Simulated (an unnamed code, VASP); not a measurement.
**Cross-check of ZnS between VASP and the unnamed code**

One calculation is typed for both programs; each brings its own data sets. How far apart do they land? The cell is taken from a series of runs on this material, whose earlier steps may have relaxed, scaled, displaced or heated it; both programs get it as it stands.

Calculated with the unnamed code; plane waves, with VASP 6.6.1 beside it; LDA.

## 1. The starting structure

It takes space group R3m (No. 160, trigonal). The conventional cell has a = 3.670 Å, b = 3.670 Å, c = 9.299 Å, α = 90.00°, β = 90.00°, γ = 120.00°. Nearest to S lie 4 Zn at 2.27 to 2.28 Å. Nearest to Zn lie 4 S at 2.27 to 2.28 Å. Farther neighbours and most contacts between anions are not listed.

Structure file:

```cif
data_structure
_symmetry_space_group_name_H-M 'P 1'
_symmetry_Int_Tables_number 1
_cell_length_a 3.7549
_cell_length_b 3.7549
_cell_length_c 3.7549
_cell_angle_alpha 58.517
_cell_angle_beta 58.517
_cell_angle_gamma 58.517
_cell_volume 36.17
loop_
_atom_site_label
_atom_site_type_symbol
_atom_site_fract_x
_atom_site_fract_y
_atom_site_fract_z
_atom_site_occupancy
S1 S 0.99779 0.99779 0.99779 1
Zn2 Zn 0.75221 0.75221 0.75221 1
```

## 2. The unnamed code: zone-centre phonons, LDA

The unnamed code runs on its PAW soft_1 files.

Second derivatives magnify differences that forces hide, and they need a tight electronic threshold.

Input file input.yaml:

```yaml
crystal:
  lattice:
    - [0.0594221724, 2.6548127907, 2.6548127907]
    - [2.6548127907, 0.0594221724, 2.6548127907]
    - [2.6548127907, 2.6548127907, 0.0594221724]
  atoms:
    - { symbol: S, position: [-0.0022122536, -0.0022122536, -0.0022122536] }
    - { symbol: Zn, position: [0.7522122536, 0.7522122536, 0.7522122536] }
kpoints:
  mp_grid: { grid: [12, 12, 12] }
hamiltonian:
  xc: lda
  pseudopotentials: { kind: paw, paw: { folder: soft_1 }, xc_functional: pbe }
scf:
  occupations: { method: fixed }
output:
  eigenvalues: true
phonons:
  method: dfpt
  dielectric: true
  rigid_motions: translations
```

Launch:

```bash
$ dft run input.yaml --threads 4 --pin off --max-ram 10240MiB --backend cpu --events-out ev --progress --plain --runs-dir out
```

Numbers of over 12 decimals in the logs are rounded to 6 here.

Output:

```text
Engine: dft, aarch64-unknown-linux-gnu
Pseudopotentials: kind: paw
Pseudopotential: S, paw, valence charge 6, recommended cutoff 420 eV (normal), soft_1/S.paw
Pseudopotential: Zn, paw, valence charge 12, recommended cutoff 420 eV (normal), soft_1/Zn.paw
Functional definition: SPW92
  exchange = slater_x
  correlation = pw_c
Crystal: 2 atoms, lattice volume = 36.166 Å³
Basis set: ecut = 420 eV, 713 PW (Γ), exchange–correlation on 54×54×54 points (8 copies of the dense FFT grid, shifted against one another)
Bands: 13, of which v1, the nominal top of the filled ones, is band 9 counted from 1 (8 counted from 0)
Symmetry: 6 space group operations
k-points: 476 of 1728 (irreducible under 2 space group operations, time reversal used)
Non-local potential: S, projectors of the file, l = 0: 2, l = 1: 2, l = 2: 1
Non-local potential: Zn, projectors of the file, l = 0: 2, l = 1: 2, l = 2: 3, l = 3: 1
PAW form: soft (Blöchl's): semilocal exchange-correlation on the pseudo side does not see the compensation charge
PAW frozen core: S, regenerated for the run's functional, and the local potential with it (the file was generated under x = pbe(κ = 0.804, μ = 0.219515), c = pbe(β = 0.066725))
PAW frozen core: Zn, regenerated for the run's functional, and the local potential with it (the file was generated under x = pbe(κ = 0.804, μ = 0.219515), c = pbe(β = 0.066725))
PAW one-centre angular grid: S, 110 points (default); XC on 64 Gauss nodes
PAW one-centre angular grid: Zn, 590 points (default); XC on 64 Gauss nodes
Initial density: superposition of atomic densities (chi_scale 0.1, normalization cell, long waves kept (reshape's long-wave potential 0.00 eV rms))
Initial wavefunctions: pseudopotential atomic-orbital guess
Functional: x = slater, c = lda
SCF iter   1: F=—  HF=-4117.532249 eV  |F-HF|=—  |Δ(HF+E_count)|=         —  Δρ=3.84e-2  dr2=3.43e-1  ethr=3.10e-3  ⟨swp⟩=5.1  Hψ=37192  notcnv=0  defer=920
preconditioner: auto → none  [insulator: Δε(μ)=2.414 eV  Ē_g=12.912 eV  n_scr=14 (ndim 8)  ℏωp=26.2 eV  f_vac=0.000  ε∞_Penn≈5.1]
SCF iter   2: F=—  HF=-4117.441461 eV  |F-HF|=—  |Δ(HF+E_count)|=   9.08e-2  Δρ=1.48e-2  dr2=4.03e-2  ethr=1.90e-3  ⟨swp⟩=2.9  Hψ=14695  notcnv=0  defer=934
SCF iter   3: F=—  HF=-4117.431316 eV  |F-HF|=—  |Δ(HF+E_count)|=   1.01e-2  Δρ=9.93e-3  dr2=1.75e-2  ethr=2.24e-4  ⟨swp⟩=2.0  Hψ=10956  notcnv=0  defer=945
SCF iter   4: F=—  HF=-4117.426371 eV  |F-HF|=—  |Δ(HF+E_count)|=   4.94e-3  Δρ=2.46e-3  dr2=1.39e-3  ethr=9.70e-5  ⟨swp⟩=2.0  Hψ=14759  notcnv=0  defer=949
SCF iter   5: F=—  HF=-4117.426171 eV  |F-HF|=—  |Δ(HF+E_count)|=   1.99e-4  Δρ=6.32e-4  dr2=8.18e-5  ethr=7.74e-6  ⟨swp⟩=2.1  Hψ=10674  notcnv=0  defer=949
SCF iter   6: F=—  HF=-4117.426182 eV  |F-HF|=—  |Δ(HF+E_count)|=   1.09e-5  Δρ=1.53e-4  dr2=3.93e-6  ethr=4.55e-7  ⟨swp⟩=2.3  Hψ=10357  notcnv=0  defer=2
SCF iter   7: F=—  HF=-4117.426181 eV  |F-HF|=—  |Δ(HF+E_count)|=   1.15e-6  Δρ=1.51e-5  dr2=4.38e-8  ethr=2.19e-8  ⟨swp⟩=2.0  Hψ=9407  notcnv=0
SCF iter   8: F=—  HF=-4117.426181 eV  |F-HF|=—  |Δ(HF+E_count)|=   1.39e-7  Δρ=5.28e-6  dr2=4.93e-9  ethr=2.43e-10  ⟨swp⟩=2.3  Hψ=10999  notcnv=0
SCF iter   9: F=-4117.426181 eV  HF=-4117.426181 eV  |F-HF|=6.82e-11  |Δ(HF+E_count)|=   3.02e-9  Δρ=4.57e-7  dr2=4.35e-11  ethr=1.00e-12  ⟨swp⟩=7.4  Hψ=49227  notcnv=0
SCF 1 converged in 9 iterations: F = -4117.426181 eV  dr2 = 4.35e-11
  greatest PAW one-centre occupation: 0.983 electrons in one spin orbital (limit 2), on the Zn atom at site 1 (counted from 0), in its partial waves of l = 2
NSCF: frozen V_eff on 5 k-points
DFPT response loops at Γ: preconditioner auto → none (the input reference at scf.mixing.eps_inf says where Resta's filter doesn't serve); β = 0.50; Broyden in place of MSR1
── the response to a field inside a basis, on 12×12×12 k-points: an SCF that follows is theirs, and a resumed run solves both again ──
Bands: 10, of which v1, the nominal top of the filled ones, is band 9 counted from 1 (8 counted from 0)
k-points: 182 of 1728 (time reversal used)
Initial density: handed on by an earlier stage of this run
Initial wavefunctions: pseudopotential atomic-orbital guess (no wavefunctions were taken with the density)
Eigensolver: Dense (182 Hₖ)
SCF iter   1: F=—  HF=-4117.426417 eV  |F-HF|=—  |Δ(HF+E_count)|=         —  Δρ=2.54e-4  dr2=5.05e-6  ethr=1.00e-1
preconditioner: auto → none  [insulator: Δε(μ)=2.321 eV  Ē_g=10.209 eV  n_scr=14 (ndim 8)  ℏωp=26.2 eV  f_vac=0.010  ε∞_Penn≈7.6]
SCF iter   2: F=—  HF=-4117.426417 eV  |F-HF|=—  |Δ(HF+E_count)|=   4.13e-8  Δρ=2.13e-4  dr2=6.14e-6  ethr=2.81e-8
SCF iter   3: F=—  HF=-4117.426421 eV  |F-HF|=—  |Δ(HF+E_count)|=   3.80e-6  Δρ=1.98e-4  dr2=8.18e-6  ethr=2.81e-8
SCF iter   4: F=-4117.426417 eV  HF=-4117.426417 eV  |F-HF|=1.01e-9  |Δ(HF+E_count)|=   3.82e-6  Δρ=7.04e-6  dr2=6.22e-9  ethr=2.81e-8
SCF 1 converged in 4 iterations: F = -4117.426417 eV  dr2 = 6.22e-9
DFPT response loops at Γ: mixed as the last ones told, above
SCF converged after 9 iterations
Free energy (F): -4117.426181 eV
Harris-Foulkes:  -4117.426181 eV  (|F-HF|=6.82e-11)
Internal energy: -4117.426181 eV  (E = F + TS)
E sigma→0 (E₀):  -4117.426181 eV
Fermi energy:    6.747994 eV
--- Per-component energies (eV) ---
  E_band       = 13.411961
  E_kinetic    = 256.803804
  E_local      = -2215.227972  (includes V_loc(G=0)·N_el)
  E_nonlocal   = 857.357347
  E_hartree    = 841.505829
  E_xc         = -167.260666
  E_vxc        = -136.254794  (∫ρ·V_xc dr)
  E_paw        = -2401.889198  (= ΣΔE_a)
  E_vpaw       = -432.277547  (= ΣTr[D̂ρ^β])
  E_aug_tail   = -0.000248  (compensation charges beyond the density's cutoff)
  E_ewald      = -1290.425418
  E_core_change = 1.710341  (= ΣΔE_core)
  E_smearing   = -0.000000  (= −TS)
  E_closure    = -0.000000  (closes the sum)
  Σ components = -4117.426181   (vs F -4117.426181, Δ=0.00e0)
--- Band table (eV; the first three rows and the last of 476) ---
  k-point 0: bands = [... 5 lower, 0.3917, 6.5290, 6.7480, 6.7480, 8.8867, 12.5459, 12.9859, 12.9859]
  k-point 1: bands = [... 5 lower, 0.3909, 6.0745, 6.4795, 6.6646, 9.3551, 12.7016, 12.9107, 13.1168]
  k-point 2: bands = [... 5 lower, 0.3910, 4.8837, 6.2575, 6.4515, 9.9422, 12.9458, 13.1312, 13.4005]
  k-point 475: bands = [... 5 lower, 0.4937, 0.6909, 5.7917, 5.7917, 10.2170, 13.5894, 13.5894, 15.5355]
--- Phonons (Γ-DFPT): 2 representative perturbations + reference, on 476 of 1728 k-points (Σ response iterations 6) ---
  k mesh reduced under 2 symmetry operations, with k and −k counted as one. Each operation leaves every solved perturbation unchanged. A smaller set is not considered because the run solves the response to a homogeneous field
  ASR residual: 3.961e-4 → 0.000e0 eV/Å²; symmetrization residual: 2.007e-6 eV/Å²
  ASR residual per site (eV/Å²): 1.81e-4 3.96e-4
  Γ frequencies (cm⁻¹): 0.00 0.00 0.00 302.56 304.30 304.30
  ε∞ (high-frequency dielectric tensor):
        6.187199     0.068527     0.068527
        0.068527     6.187199     0.068527
        0.068527     0.068527     6.187199
  ε⁰ (static dielectric tensor: ions relaxed, cell fixed):
        8.569459     0.147830     0.147830
        0.147830     8.569459     0.147830
        0.147830     0.147830     8.569459
  ε⁰ − ε∞ (ionic part):
        2.382260     0.079303     0.079303
        0.079303     2.382260     0.079303
        0.079303     0.079303     2.382260
  softest optical mode at Γ: 302.56 cm⁻¹; the repairs (sum rule, projections) moved no ω² at Γ by more than (1.32 cm⁻¹)²
  Born effective charges Z* (e; rows j = field, columns β = displacement):
    site 0:
        -1.86337   -0.02715   -0.02715
        -0.02715   -1.86337   -0.02715
        -0.02715   -0.02715   -1.86337
    site 1:
         1.86337    0.02715    0.02715
         0.02715    1.86337    0.02715
         0.02715    0.02715    1.86337
  Z* charge neutrality: 3.755e-4 e pre-enforcement
  solved inside a basis spanned on kpoints, on 12×12×12 k-points, its susceptibility summed on 16×16×16: ε∞ is read to err by 1.7e-2, Z* by 1.3e-2 e (field_mesh: kpoints solves on kpoints); Z* is corrected for what the basis lacks
  optical modes at Γ without the LO–TO term, one row a degenerate level:
      ω (cm⁻¹)  modes    IR ((D/Å)²/amu)
        302.56      1             3.9440
        304.30      2             7.2322
  optical modes at Γ + LO–TO along q̂ = [1.0000, 0.0000, 0.0000]:
      ω (cm⁻¹)  modes    IR ((D/Å)²/amu)
        303.16      1             3.8327
        304.30      1             3.6161
        357.41      1             3.7274
  optical modes at Γ + LO–TO along q̂ = [0.0000, 1.0000, 0.0000]:
      ω (cm⁻¹)  modes    IR ((D/Å)²/amu)
        303.16      1             3.8327
        304.30      1             3.6161
        357.41      1             3.7274
  optical modes at Γ + LO–TO along q̂ = [0.0000, 0.0000, 1.0000]:
      ω (cm⁻¹)  modes    IR ((D/Å)²/amu)
        303.16      1             3.8327
        304.30      1             3.6161
        357.41      1             3.7274
```

Run time: 37 s. Hardware: 4 threads of Arm Neoverse V2, shared host; peak memory 1.1 GiB.

In the SCF lines HF is the Harris–Foulkes energy and dr2 the Hartree energy of the density residual, in eV; the loop may stop once dr2 is under the threshold and the program's other checks hold. Hψ counts applications of the Hamiltonian.

(Part 1 of 2 ends here.)

[Lines on the potential files, build, host, timing and source positions are cut from VASP's logs without a mark.]

[Logs are printed without paths, hosts, clocks, repeated set-up lines and the standing remarks that a program may print on its own settings, such as how far it seeks lower states.]

[Hosts, paths, dates, database ids (printed as entryN), source tags and the programs' standing remarks are cut or masked in the printed files.]

[VASP runs that did not converge can be left out without a line of their own.]
